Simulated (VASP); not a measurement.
# Band structure: plane-wave cutoff (eV) in 7 materials

VASP 6.6.1, band structure with PBE. Wanted: band energies at the path's corners within 0.02 eV; gap on the path within 0.01 eV.

For each material the setting was tightened step by step while the others stayed fixed. A value counts as enough if it and every tighter one keep the quantity within half of the tolerance of the tightest run.

| Material | Band energies at the path's corners: plane-wave cutoff (eV) | Gap on the path: plane-wave cutoff (eV) |
|---|---|---|
| GaN (F-43m) | 460 | 460 |
| PbTiO₃ (Pm-3m) | 400 | 400 |
| KNbO₃ (Pm-3m) | 400 | 460 |
| KNbO₃ (P4mm) | 400 | ≤ 320 |
| I (Cmce) | 180 | 180 |
| PbTe (Fm-3m) | 240 | 240 |

A ≤ means that even the loosest run tried was enough; a > means that the value before the tightest run was still off, so the need isn't settled.

Which value would you start from for CsSnBr₃ (Pm-3m)?

Its own series gives Band energies at the path's corners: plane-wave cutoff (eV): 240; Gap on the path: plane-wave cutoff (eV): 240. That lies within the range of the other materials without C, N, O and F in the table (180 to 240 eV for the band energies at the path's corners).

Wall time of the runs: PBE relaxation (5 runs, 4 to 5 atoms), 19 to 40 min each; PBE relaxation with spin-orbit coupling (2 runs, 2 atoms), 39 min to 1.7 h each. They ran on one MPI rank of various AMD EPYC and Intel Xeon processors. Launch command of the longest: `mpirun -np 1 vasp_ncl > vasp.out`. Each time covers all that its run computed. The hosts were shared, so the times are rough.
